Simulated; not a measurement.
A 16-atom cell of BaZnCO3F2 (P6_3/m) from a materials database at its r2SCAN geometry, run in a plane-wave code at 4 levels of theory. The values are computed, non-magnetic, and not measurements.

The PBE+SOC input:
```yaml
crystal:
  lattice:
    - [4.8519740908, 0.0, 0.0]
    - [-2.4259870454, 4.2019328211, 0.0]
    - [0.0, 0.0, 9.8121604829]
  atoms:
    - { symbol: Ba, position: [0.0, 0.0, 0.0] }
    - { symbol: Ba, position: [0.0, 0.0, 0.5] }
    - { symbol: Zn, position: [0.3333333333, 0.6666666667, 0.25] }
    - { symbol: Zn, position: [0.6666666667, 0.3333333333, 0.75] }
    - { symbol: C, position: [0.6666666667, 0.3333333333, 0.25] }
    - { symbol: C, position: [0.3333333333, 0.6666666667, 0.75] }
    - { symbol: O, position: [0.6223363473, 0.7259614058, 0.75] }
    - { symbol: O, position: [0.8963749415, 0.6223363473, 0.25] }
    - { symbol: O, position: [0.1036250585, 0.3776636527, 0.75] }
    - { symbol: O, position: [0.3776636527, 0.2740385942, 0.25] }
    - { symbol: O, position: [0.2740385942, 0.8963749415, 0.75] }
    - { symbol: O, position: [0.7259614058, 0.1036250585, 0.25] }
    - { symbol: F, position: [0.6666666667, 0.3333333333, 0.9543108894] }
    - { symbol: F, position: [0.3333333333, 0.6666666667, 0.4543108894] }
    - { symbol: F, position: [0.6666666667, 0.3333333333, 0.5456891106] }
    - { symbol: F, position: [0.3333333333, 0.6666666667, 0.0456891106] }
kpoints:
  mp_grid: { grid: [6, 6, 4] }
  band_path:
    path:
      - [0.0, 0.0, 0.0]
      - [0.5, 0.0, 0.0]
      - [0.3333333333, 0.3333333333, 0.0]
      - [0.0, 0.0, 0.5]
      - [0.5, 0.0, 0.5]
      - [0.3333333333, 0.3333333333, 0.5]
      - [0.083333, 0.25, 0.354167]
    npoints: 1
hamiltonian:
  xc: pbe
scf:
  occupations: { method: fixed }
  n_extra_bands: 16
magnetization:
  noncollinear: true
  spin_orbit: true
output:
  forces: true
  stress: true
  eigenvalues: true
```

Main results, then, where recorded, the levels near the gap in eV from the Fermi energy (columns number the bands from 0), one row a point of the path (Γ, M, K, A, L, H, (0.083, 1/4, 0.354)):
```
Crystal: 16 atoms, lattice volume = 200.047 Å³
Symmetry: 12 space group operations + 12 with time reversal
Magnetic group: BNS 176.144 (UNI 1374)
```
```
Basis set: ecut = 420 eV, 3891 PW (Γ)
k-points: 24 of 144
SCF converged after 11 iterations
Free energy (F): -25698.273364 eV
Fermi energy:    5.924543 eV
--- Forces (eV/Å), atoms counted from 1 ---
  atom   1  Ba      0.00000      0.00000      0.00000
  atom   2  Ba      0.00000      0.00000      0.00000
  atom   3  Zn      0.00000      0.00000      0.00000
  atom   4  Zn      0.00000      0.00000      0.00000
  atom   5  C       0.00000      0.00000      0.00000
  atom   6  C       0.00000      0.00000      0.00000
  atom   7  O       0.40357      0.19132      0.00000
  atom   8  O       0.03610      0.44516      0.00000
  atom   9  O     -0.03610    -0.44516      0.00000
  atom  10  O     -0.40357    -0.19132      0.00000
  atom  11  O     -0.36747      0.25385      0.00000
  atom  12  O       0.36747    -0.25385      0.00000
  atom  13  F       0.00000      0.00000      0.21156
  atom  14  F       0.00000      0.00000      0.21156
  atom  15  F       0.00000      0.00000    -0.21156
  atom  16  F       0.00000      0.00000    -0.21156
--- Stress (GPa, compression-positive) ---
        4.861138       0.000003       0.000000
       -0.000003       4.861138       0.000000
        0.000000       0.000000       3.956821
  P = ⅓ Tr σ = 4.5597 GPa (45.597 kbar)
```

The PBE+SOC gap is indirect, 5.10 eV (k = (0.083, 1/4, 0.354) to Γ), below the direct gap of 5.11 eV at Γ. Least and direct gap differ so little that the kind isn't settled.

Question: In the first input these blocks are replaced (the band path and keys that only write files left aside):
```yaml
hamiltonian:
  xc: r2scan
scf:
  occupations: { method: fixed }
  n_extra_bands: 8
```
(magnetization left out)
What comes out?

Answer:
```
Basis set: ecut = 500 eV, 5093 PW (Γ)
k-points: 24 of 144
SCF converged after 9 iterations
Free energy (F): -25748.098822 eV
Fermi energy:    5.472251 eV
--- Forces (eV/Å), atoms counted from 1 ---
  atom   1  Ba      0.00000      0.00000      0.00000
  atom   2  Ba      0.00000      0.00000      0.00000
  atom   3  Zn      0.00000      0.00000      0.00000
  atom   4  Zn      0.00000      0.00000      0.00000
  atom   5  C       0.00000      0.00000      0.00000
  atom   6  C       0.00000      0.00000      0.00000
  atom   7  O       0.00414    -0.00169      0.00000
  atom   8  O       0.00353      0.00274      0.00000
  atom   9  O     -0.00353    -0.00274      0.00000
  atom  10  O     -0.00414      0.00169      0.00000
  atom  11  O     -0.00061      0.00443      0.00000
  atom  12  O       0.00061    -0.00443      0.00000
  atom  13  F       0.00000      0.00000      0.00086
  atom  14  F       0.00000      0.00000      0.00086
  atom  15  F       0.00000      0.00000    -0.00086
  atom  16  F       0.00000      0.00000    -0.00086
--- Stress (GPa, compression-positive) ---
        0.024487       0.000002       0.000000
       -0.000002       0.024487       0.000000
        0.000000       0.000000       0.030995
  P = ⅓ Tr σ = 0.0267 GPa (0.267 kbar)
```
```tsv
band_55	band_56	band_57	band_58	band_59	band_60
-1.021	-0.096	-0.008	5.786	6.170	6.667
-0.587	-0.089	-0.008	6.278	6.976	7.360
-0.561	-0.088	-0.088	6.664	6.664	7.727
-1.067	-0.041	-0.041	6.282	6.282	6.538
-0.551	-0.039	-0.039	6.512	6.512	7.723
-0.510	-0.089	-0.089	6.614	6.614	7.767
-0.852	-0.013	0.002	6.461	6.562	7.101
```
r2SCAN gives an indirect gap of 5.78 eV, from k = (0.083, 1/4, 0.354) to Γ; the least direct gap is 5.79 eV at Γ. Least and direct gap differ so little that the kind isn't settled. The mean stress is close to zero (0.03 GPa).

Question: In the first input these blocks are replaced (the band path and keys that only write files left aside):
```yaml
kpoints:
  mp_grid: { grid: [6, 6, 2] }
hamiltonian:
  xc: hse06
scf:
  occupations: { method: fixed }
  n_extra_bands: 8
```
(magnetization left out)
What comes out?

Answer:
```
Basis set: ecut = 420 eV, 3891 PW (Γ)
k-points: 16 of 72
Exchange kernel: α = 0.2500, screened, ω = 0.2079 Å⁻¹, Wigner–Seitz truncation, v(0) = 1046.2734 eV·Å³, q-mesh 6×6×2
hybrid outer 1: dexx = +6.453e-2 eV, tail = 2.12e-4 eV
hybrid outer 2: dexx = +2.813e-6 eV, tail = 7.40e-8 eV, Δε = 3.44e-3 eV, ΔF = 1.48e-2 eV/Å
hybrid outer 3: dexx = +1.667e-9 eV, tail = 1.98e-9 eV, Δε = 7.99e-5 eV, ΔF = 2.21e-4 eV/Å
hybrid SCF converged: 3 outer / 15 inner (+2 warm-up)
Free energy (F): -25696.954248 eV
Fermi energy:    4.491494 eV
--- Forces (eV/Å), atoms counted from 1 ---
  atom   1  Ba      0.00000      0.00000      0.00000
  atom   2  Ba      0.00000      0.00000      0.00000
  atom   3  Zn      0.00000      0.00000      0.00000
  atom   4  Zn      0.00000      0.00000      0.00000
  atom   5  C       0.00000      0.00000      0.00000
  atom   6  C       0.00000      0.00000      0.00000
  atom   7  O     -0.47428    -0.09802      0.00000
  atom   8  O     -0.15226    -0.45975      0.00000
  atom   9  O       0.15226      0.45975      0.00000
  atom  10  O       0.47428      0.09802      0.00000
  atom  11  O       0.32202    -0.36173      0.00000
  atom  12  O     -0.32202      0.36173      0.00000
  atom  13  F       0.00000      0.00000    -0.00742
  atom  14  F       0.00000      0.00000    -0.00742
  atom  15  F       0.00000      0.00000      0.00742
  atom  16  F       0.00000      0.00000      0.00742
--- Stress (GPa, compression-positive) ---
       -0.186652       0.000003       0.000000
       -0.000003      -0.186652       0.000000
        0.000000       0.000000       1.584241
  P = ⅓ Tr σ = 0.4036 GPa (4.036 kbar)
```
```tsv
band_55	band_56	band_57	band_58	band_59	band_60
-1.027	-0.163	-0.055	7.146	7.548	8.130
-0.776	-0.078	0.000	7.670	8.480	8.764
-0.770	-0.066	-0.066	8.107	8.107	9.095
-1.090	-0.099	-0.099	7.653	7.653	7.979
-0.735	-0.031	-0.031	7.932	7.932	9.184
-0.713	-0.066	-0.066	8.051	8.051	9.096
-0.966	-0.043	-0.033	7.882	7.995	8.514
```
HSE06 gives an indirect gap of 7.15 eV, from M to Γ; the least direct gap is 7.20 eV at Γ. The mean pressure at these positions is +0.4 GPa, compression counted positive. The stress of a hybrid is loosely converged here.

Question: Another run on the same cell gave
```
Basis set: ecut = 420 eV, 3891 PW (Γ)
k-points: 16 of 72
hybrid outer 1: dexx = +8.073e-2 eV, tail = 2.26e-4 eV
hybrid outer 2: dexx = +4.152e-6 eV, tail = 9.81e-8 eV, Δε = 5.02e-3 eV, ΔF = 1.00e-2 eV/Å
hybrid outer 3: dexx = +2.899e-9 eV, tail = 2.50e-9 eV, Δε = 9.25e-5 eV, ΔF = 2.55e-4 eV/Å
hybrid SCF converged: 3 outer / 15 inner (+2 warm-up)
Free energy (F): -25696.103349 eV
Fermi energy:    4.080649 eV
--- Forces (eV/Å), atoms counted from 1 ---
  atom   1  Ba      0.00000      0.00000      0.00000
  atom   2  Ba      0.00000      0.00000      0.00000
  atom   3  Zn      0.00000      0.00000      0.00000
  atom   4  Zn      0.00000      0.00000      0.00000
  atom   5  C       0.00000      0.00000      0.00000
  atom   6  C       0.00000      0.00000      0.00000
  atom   7  O     -0.46781    -0.10027      0.00000
  atom   8  O     -0.14707    -0.45527      0.00000
  atom   9  O       0.14707      0.45527      0.00000
  atom  10  O       0.46781      0.10027      0.00000
  atom  11  O       0.32074    -0.35500      0.00000
  atom  12  O     -0.32074      0.35500      0.00000
  atom  13  F       0.00000      0.00000    -0.00962
  atom  14  F       0.00000      0.00000    -0.00962
  atom  15  F       0.00000      0.00000      0.00962
  atom  16  F       0.00000      0.00000      0.00962
--- Stress (GPa, compression-positive) ---
       -0.378678       0.000005       0.000000
       -0.000005      -0.378678       0.000000
        0.000000       0.000000       1.381979
  P = ⅓ Tr σ = 0.2082 GPa (2.082 kbar)
```
```tsv
band_55	band_56	band_57	band_58	band_59	band_60
-1.025	-0.169	-0.058	7.897	8.331	8.922
-0.778	-0.079	0.000	8.452	9.277	9.536
-0.773	-0.066	-0.066	8.897	8.897	9.867
-1.088	-0.103	-0.103	8.421	8.421	8.756
-0.737	-0.032	-0.032	8.717	8.717	9.963
-0.715	-0.067	-0.067	8.839	8.839	9.866
-0.967	-0.045	-0.035	8.669	8.784	9.278
```
Which level of theory and mesh gave it?

Answer: It is PBE0, judged by the exchange loop and the size of the gap (a near hybrid could fit too), on 6×6×2; the blocks that differ from the first input, but for the band path:
```yaml
kpoints:
  mp_grid: { grid: [6, 6, 2] }
hamiltonian:
  xc: pbe0
scf:
  occupations: { method: fixed }
  n_extra_bands: 8
```
(magnetization left out)
With PBE0 the valence top lies at M and the conduction bottom at Γ, 7.90 eV higher; the smallest vertical gap, at Γ, is 7.95 eV. The mean pressure at these positions is +0.2 GPa, compression counted positive. The stress of a hybrid is loosely converged here.

The hybrids run on coarser meshes, which limits their stresses and small splittings of levels.

Totals of different functionals, or with and without spin-orbit coupling, can't be compared.

Only the levels marked +SOC include spin-orbit coupling.

The meshes of the hybrids are coarse, so their gaps aren't converged to the digits shown.

Run times: 7 timed runs behind this (inputs of 16 atoms) took 3.4 s to 3 min of wall time each (median 18 s), on one NVIDIA H100 GPU, with 2 threads of AMD EPYC 7R13 (Zen 3). Of these: PBE band structure, 3.4 s; r2SCAN single point, 3.5 s; r2SCAN relaxation, 9.8 s; PBE relaxation, 28 s; HSE06 single point, 2.1 min; PBE0 single point, 3 min. The times give a sense of scale, and aren't a controlled comparison. The hosts were shared, so the times are rough. The program was a development build.
